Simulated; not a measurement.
# CO2 (Cmce): a series of runs, part 2 of 2

The steps go on from the part before.

## (5) Relaxation of cell and atoms, PBEsol, target pressure 30 GPa, at which the enthalpy is minimised

Input file input.yaml:

```yaml
crystal:
  lattice:
    - [2.63591123, -2.38737812, 0.0]
    - [2.63591123, 2.38737812, 0.0]
    - [0.0, 0.0, 6.58717491]
  atoms:
    - { symbol: O, position: [0.30650857, 0.69349143, 0.60815661] }
    - { symbol: O, position: [0.69349143, 0.30650857, 0.39184339] }
    - { symbol: O, position: [0.19349143, 0.80650857, 0.10815661] }
    - { symbol: O, position: [0.80650857, 0.19349143, 0.89184339] }
    - { symbol: C, position: [0.5, 0.5, 0.5] }
    - { symbol: C, position: [0.0, 0.0, 0.0] }
hamiltonian:
  xc: pbesol
  pseudopotentials: { kind: paw }
kpoints:
  mp_grid: { grid: [8, 8, 4] }
scf:
  occupations: { method: fermi_dirac, width: 0.05 }
output:
  forces: true
  stress: true
  eigenvalues: true
relax:
  f_tol: 0.01
  max_steps: 40
  cell: { stress_tol: 0.05, p_target: 30.0 }
```

Potentials or basis: built-in PAW.

On the command line:

```console
dft run input.yaml --threads 2 --pin off --max-ram 5632MiB --backend cpu --events-out ev --progress --plain --runs-dir out
```

Output:

```text
Warning: RAYON_NUM_THREADS=2 ignored (pool sized by the plan → 2); use --threads N
Engine: dft, x86_64-unknown-linux-gnu
Pseudopotentials: kind: paw
Pseudopotential: O, paw, valence charge 6, recommended cutoff 420 eV (normal), O.paw
Pseudopotential: C, paw, valence charge 4, recommended cutoff 420 eV (normal), C.paw
Functional definition: PBEsol
  exchange = pbesol_x
  correlation = pbesol_c
Crystal: 6 atoms, lattice volume = 82.905 Å³
Basis set: ecut = 420 eV, 1601 PW (Γ), exchange–correlation on 48×48×90 points (8 copies of the dense FFT grid, shifted against one another)
Bands: 22, of which v1, the nominal top of the filled ones, is band 16 counted from 1 (15 counted from 0)
Symmetry: 8 space group operations
Space group: Cmce (ITA 64), of the structure as read, at distance tolerance 4.4e-5 Å
k-points: 63 of 256
Non-local potential: O, projectors of the file, l = 0: 2, l = 1: 2, l = 2: 1
Non-local potential: C, projectors of the file, l = 0: 2, l = 1: 2, l = 2: 1
PAW form: soft (Blöchl's): semilocal exchange-correlation on the pseudo side does not see the compensation charge
PAW frozen core: O, regenerated for the run's functional, and the local potential with it (the file was generated under x = pbe(κ = 0.804, μ = 0.2195149727645171), c = pbe(β = 0.06672455060314922))
PAW frozen core: C, regenerated for the run's functional, and the local potential with it (the file was generated under x = pbe(κ = 0.804, μ = 0.2195149727645171), c = pbe(β = 0.06672455060314922))
PAW one-centre angular grid: O, 110 points (default); XC on 64 Gauss nodes
PAW one-centre angular grid: C, 110 points (default); XC on 64 Gauss nodes
Initial density: superposition of atomic densities (neutral atoms: chi_scale 0, normalization atom), corrected by the library's trained network
Initial wavefunctions: pseudopotential atomic-orbital guess
Functional: x = pbesol(κ = 0.804, μ = 0.12345679012345678), c = pbesol(β = 0.046)
SCF iter   1: F=—  HF=-2734.444511 eV  |F-HF|=—  |Δ(HF+E_count)|=         —  Δρ=9.25e-3  dr2=4.91e-2  ethr=1.77e-3  ⟨swp⟩=6.1  Hψ=6873  notcnv=0
preconditioner: auto → none  [insulator: Δε(μ)=6.455 eV  Ē_g=15.933 eV  σ=0.050 eV  W_gap=1.00  n_scr=16 (ndim 8)  ℏωp=23.1 eV  f_vac=0.141  D(μ)=0.00/eV (n_scr^D=0)  ε∞_Penn≈3.1]
SCF iter   2: F=—  HF=-2734.437700 eV  |F-HF|=—  |Δ(HF+E_count)|=   6.81e-3  Δρ=4.63e-3  dr2=1.43e-2  ethr=1.53e-4  ⟨swp⟩=2.0  Hψ=3050  notcnv=0  defer=100
SCF iter   3: F=—  HF=-2734.434624 eV  |F-HF|=—  |Δ(HF+E_count)|=   3.08e-3  Δρ=1.07e-3  dr2=3.86e-4  ethr=4.46e-5  ⟨swp⟩=2.0  Hψ=2483  notcnv=0  defer=100
SCF iter   4: F=—  HF=-2734.435254 eV  |F-HF|=—  |Δ(HF+E_count)|=   6.31e-4  Δρ=3.95e-4  dr2=3.75e-5  ethr=1.21e-6  ⟨swp⟩=2.5  Hψ=2321  notcnv=0  defer=100
SCF iter   5: F=—  HF=-2734.435596 eV  |F-HF|=—  |Δ(HF+E_count)|=   3.42e-4  Δρ=3.62e-5  dr2=3.50e-7  ethr=1.17e-7  ⟨swp⟩=2.1  Hψ=1999  notcnv=0  defer=100
SCF iter   6: F=-2734.435597 eV  HF=-2734.435597 eV  |F-HF|=5.47e-9  |Δ(HF+E_count)|=   7.62e-7  Δρ=5.34e-6  dr2=7.45e-9  ethr=3.13e-10  ⟨swp⟩=9.2  Hψ=6820  notcnv=0
SCF 1 converged in 6 iterations: F = -2734.435597 eV  dr2 = 7.45e-9
relax step   1: F+E_penalty+E_count = -2734.43559669 eV  Δ(F+E_penalty+E_count) = +0.000e0 eV  max|allowed force component| = 3.154e-2 eV/Å  Δτ_max = 0.0000 Å  P = +0.982 GPa  Ω = 82.905 Å³  (6 SCF iters, dr2 threshold 1.00e-7 eV, accepted)
Crystal: 6 atoms, lattice volume = 72.163 Å³
Basis set: ecut = 420 eV, 1423 PW (Γ), exchange–correlation on 48×48×90 points (8 copies of the dense FFT grid, shifted against one another)
Initial density: handed on by an earlier stage of this run
Initial wavefunctions: those handed on with the density
iter 1 solved again at ethr=3.14e-4 eV; its pass at ethr=3.10e-3 eV (dr2=1.01e-1 eV) is discarded
SCF iter   1: F=—  HF=-2734.351089 eV  |F-HF|=—  |Δ(HF+E_count)|=         —  Δρ=1.40e-2  dr2=9.51e-2  ethr=3.14e-4  ⟨swp⟩=2.0  Hψ=7751  notcnv=0
[... 170 lines left out ...]
iter 6 did not close the SCF: its close was put off for the readings that it lacked (scf_convergence_deferred on its scf_iter line)
SCF iter   6: F=-2732.532298 eV  HF=-2732.532298 eV  |F-HF|=9.09e-13  |Δ(HF+E_count)|=  4.55e-13  Δρ=2.33e-9  dr2=8.39e-16  ethr=1.00e-12  ⟨swp⟩=1.0  Hψ=1386  notcnv=0
iter 7 did not close the SCF: its close was put off for the readings that it lacked (scf_convergence_deferred on its scf_iter line)
SCF iter   7: F=-2732.532298 eV  HF=-2732.532298 eV  |F-HF|=4.55e-13  |Δ(HF+E_count)|=  1.36e-12  Δρ=1.57e-9  dr2=3.42e-16  ethr=1.00e-12  ⟨swp⟩=1.0  Hψ=1386  notcnv=0
SCF iter   8: F=-2732.532298 eV  HF=-2732.532298 eV  |F-HF|=9.09e-13  |Δ(HF+E_count)|=  1.36e-12  Δρ=3.51e-10  dr2=1.11e-17  ethr=1.00e-12  ⟨swp⟩=2.0  Hψ=3626  notcnv=0
SCF 14 converged in 8 iterations: F = -2732.532298 eV  dr2 = 1.11e-17
relax step  14: F+E_penalty+E_count = -2732.53229793 eV  Δ(F+E_penalty+E_count) = +3.705e-4 eV  max|allowed force component| = 6.358e-5 eV/Å  Δτ_max = 0.0000 Å  P = +29.996 GPa  Ω = 48.587 Å³  stress off target by 1.36e-2 GPa  SCF on the basis re-selected at this cell (its energy is not comparable with the rows above)  (8 SCF iters)
basis re-selected at this cell: Δ(F+E_penalty+E_count) = +3.705e-4 eV, ΔP = -0.005 GPa vs the last step (what re-selecting the basis moved, of the pressure what is left beyond the Pulay correction that the steps carried, after the strain that the cell walked since its last selection, with what the two solves' SCF thresholds leave and, on support functions, any second-order correction that the steps lacked; it is no measure of the basis error at this ecutwfc). This SCF's stress stands 1.36e-2 GPa from its target on what of the cell is left free (relax.cell.stress_tol is 5.00e-2 GPa) and its largest allowed force component is 6.36e-5 eV/Å (relax.f_tol is 1.00e-2 eV/Å): within both
SCF converged after 8 iterations
Free energy (F): -2732.532298 eV
Harris-Foulkes:  -2732.532298 eV  (|F-HF|=9.09e-13)
Internal energy: -2732.532298 eV  (E = F + TS)
E sigma→0 (E₀):  -2732.532298 eV
Fermi energy:    6.879658 eV
--- Per-component energies (eV) ---
  E_band       = -127.533867
  E_kinetic    = 883.820417
  E_local      = -1634.579898  (includes V_loc(G=0)·N_el)
  E_nonlocal   = 253.892679
  E_hartree    = 507.837973
  E_xc         = -382.196275
  E_vxc        = -486.241259  (∫ρ·V_xc dr)
  E_paw        = -803.088868  (= ΣΔE_a)
  E_vpaw       = -160.111746  (= ΣTr[D̂ρ^β])
  E_aug_tail   = 0.009995  (compensation charges beyond the density's cutoff)
  E_ewald      = -1558.411673
  E_core_change = 0.183353  (= ΣΔE_core)
  E_smearing   = -0.000000  (= −TS)
  E_closure    = -0.000000  (closes the sum)
  Σ components = -2732.532298   (vs F -2732.532298, Δ=0.00e0)
--- Forces (eV/Å), atoms counted from 1 ---
  atom   1  O     -0.00000000    -0.00006358     0.00001435
  atom   2  O      0.00000000     0.00006358    -0.00001435
  atom   3  O      0.00000000     0.00006358     0.00001435
  atom   4  O     -0.00000000    -0.00006358    -0.00001435
  atom   5  C     -0.00000000     0.00000000     0.00000000
  atom   6  C     -0.00000000     0.00000000     0.00000000
  max |Σ_I F_I| component: 5.52e-30 eV/Å
--- Stress (GPa, compression-positive) ---
       29.986429       0.000000       0.000000
        0.000000      29.996354       0.000000
        0.000000       0.000000      30.005206
  P = ⅓ Tr σ = 29.9960 GPa (299.960 kbar)
--- Band table (eV; the first three rows and the last of 63) ---
  k-point 0: bands = ["-18.2652", "-17.3472", "-16.2172", "-15.6440", "-3.2546", "-1.7327", "-1.5711", "-0.4910", "1.0517", "1.2483", "1.2496", "1.4589", "1.8650", "1.8960", "2.6912", "3.0304", "9.3153", "10.4293", "10.8726", "12.0059", "13.3624", "15.3247"]
  k-point 1: bands = ["-18.1657", "-17.5429", "-16.0709", "-15.6921", "-3.0897", "-2.0645", "-1.3543", "-0.4289", "0.9751", "1.0843", "1.1568", "1.3349", "2.0257", "2.1133", "2.6798", "2.8760", "9.5415", "10.6347", "10.7862", "12.5296", "12.9022", "14.7859"]
  k-point 2: bands = ["-17.8935", "-17.8935", "-15.8413", "-15.8413", "-2.6404", "-2.6404", "-0.8124", "-0.8124", "0.9477", "0.9477", "1.1809", "1.1809", "2.4011", "2.4011", "2.5098", "2.5098", "10.0828", "10.0828", "11.8022", "11.8022", "13.6543", "13.6543"]
  k-point 62: bands = ["-16.6197", "-16.6197", "-16.2324", "-16.2324", "-3.3054", "-3.3054", "-2.8190", "-2.8190", "-0.6609", "-0.6609", "-0.2568", "-0.2568", "2.2884", "2.2884", "3.3685", "3.3685", "12.6390", "12.6390", "13.7670", "13.7670", "16.3614", "16.3614"]
--- Relaxed structure (11 steps of the walk, 11 accepted, 3 SCFs on fresh bases) ---
  F+E_penalty+E_count = -2732.53229793 eV   max|allowed force component| = 6.358e-5 eV/Å   (the final SCF, on the basis selected at the relaxed cell)
  cell:  # Å, volume = 48.5868 Å³
    - [2.1373224142896827, -2.000570843813162, 3.9692904154250377e-17]
    - [2.1373224142896827, 2.000570843813162, -3.9692904154250364e-17]
    - [2.2111907713228586e-32, -1.0951935102342011e-16, 5.681515545511924]
  atoms:
    - { symbol: O, position: [0.26893621050899186, 0.7310637894910081, 0.6222024411632952] }
    - { symbol: O, position: [0.7310637894910081, 0.26893621050899186, 0.3777975588367047] }
    - { symbol: O, position: [0.2310637894910081, 0.7689362105089919, 0.12220244116329534] }
    - { symbol: O, position: [0.7689362105089919, 0.23106378949100811, 0.8777975588367046] }
    - { symbol: C, position: [0.5, 0.5, 0.49999999999999994] }
    - { symbol: C, position: [-4.844152284171355e-19, 4.844152284171355e-19, -1.7007932235120919e-19] }
```

Run time: 31 s. Hardware: 2 threads of Intel Xeon Platinum 8259CL at 2.50GHz (Skylake/Cascade Lake), shared host; peak memory 0.47 GiB.

What came out:

- Free energy: -2732.5323 eV
- Relaxed volume: 8.10 Å³/atom
- Relaxed cell: a = 2.928 Å, b = 2.928 Å, c = 5.682 Å, α = 90.00°, β = 90.00°, γ = 86.21°
- Space group after relaxing (to 0.05 Å): Cmce (No. 64)
- Energy change on relaxing (the enthalpy is what falls): +317.2 meV/atom
- Ionic steps: 14
- Pressure after relaxing: 30.0 GPa
- Band gap on the k mesh: 4.89 eV, indirect (least direct gap 6.28 eV)

Step by step:
| step | energy change (eV) | largest force (eV/Å) | volume (Å³) |
| --- | --- | --- | --- |
| 1 | 0.0000 | 0.0412 | 82.91 |
| 2 | 0.1147 | 0.6938 | 72.16 |
| 3 | 0.4521 | 1.3215 | 62.55 |
| 4 | 1.0506 | 0.7694 | 54.36 |
| 5 | 2.0481 | 0.1885 | 47.67 |
| 6 | 1.7980 | 0.0468 | 48.95 |
| 7 | 1.7834 | 0.0089 | 49.02 |
| 8 | 1.8243 | 0.0159 | 49.02 |
| 9 | 1.8965 | 0.0045 | 48.60 |
| 10 | 1.8929 | 0.0053 | 48.62 |
| 11 | 1.8964 | 0.0056 | 48.62 |
| 12 | 1.9021 | 0.0128 | 48.59 |
| 13 | 1.9029 | 0.0001 | 48.59 |
| 14 | 1.9033 | 0.0001 | 48.59 |

Final structure:
```
CELL_PARAMETERS angstrom
2.13732 -2.00057 0.00000
2.13732 2.00057 0.00000
0.00000 0.00000 5.68152
ATOMIC_POSITIONS crystal
O 0.26894 0.73106 0.62220
O 0.73106 0.26894 0.37780
O 0.23106 0.76894 0.12220
O 0.76894 0.23106 0.87780
C 0.50000 0.50000 0.50000
C 0.00000 0.00000 0.00000
```

Levels at points of the mesh, in eV from the valence-band top:
```
              k point  band 13  band 14  band 15  band 16  band 17  band 18  band 19  band 20
   (0.00, 0.00, 0.00)    -2.56    -2.53    -1.73    -1.39     4.89     6.01     6.45     7.58
  (0.00, 0.00, -0.50)    -2.02    -2.02    -1.91    -1.91     5.66     5.66     7.38     7.38
  (0.00, -0.50, 0.00)    -1.67    -1.67    -0.64    -0.64     6.11     6.11     8.62     8.62
 (0.00, -0.50, -0.50)    -1.86    -1.86    -0.53    -0.53     6.35     6.35     8.74     8.74
 (-0.50, -0.50, 0.00)    -2.94    -2.32    -1.15     0.00     6.68     9.15     9.57     9.64
(-0.50, -0.50, -0.50)    -2.13    -2.13    -1.05    -1.05     8.22     8.22     9.35     9.35
```

Caveat: the volume moved by over 15 %; the plane-wave basis is chosen anew once the cell has moved, so the energies of steps on either side of that aren't comparable; the pressure holds a Pulay correction of +1.4 GPa for the finite cutoff; the PAW data sets come from PBE, with cores solved anew for the run's functional, which leaves a small shift of forces and pressure. A k mesh can miss the band edges.

## (6) Overview

| cell | target pressure (GPa) | gap on the mesh (eV) | pressure (GPa) |
| --- | --- | --- | --- |
| relaxed to 5 GPa | 5 | 6.42 | 5.0 |
| relaxed to 10 GPa | 10 | 5.95 | 10.0 |
| relaxed to 20 GPa | 20 | 5.34 | 20.0 |
| relaxed to 30 GPa | 30 | 4.89 | 30.0 |

Alike in all rows: task relaxation of cell and atoms; level PBEsol; potentials or basis built-in PAW; no spin polarisation; k mesh 8 × 8 × 4; cutoff (eV) 420; smearing fermi-dirac 0.05 eV.

Caveats: the volume moved by over 15 %; the plane-wave basis is chosen anew once the cell has moved, so the energies of steps on either side of that aren't comparable; the PAW data sets come from PBE, with cores solved anew for the run's functional, which leaves a small shift of forces and pressure.

Absolute energies hang on the potentials; compare differences alone.
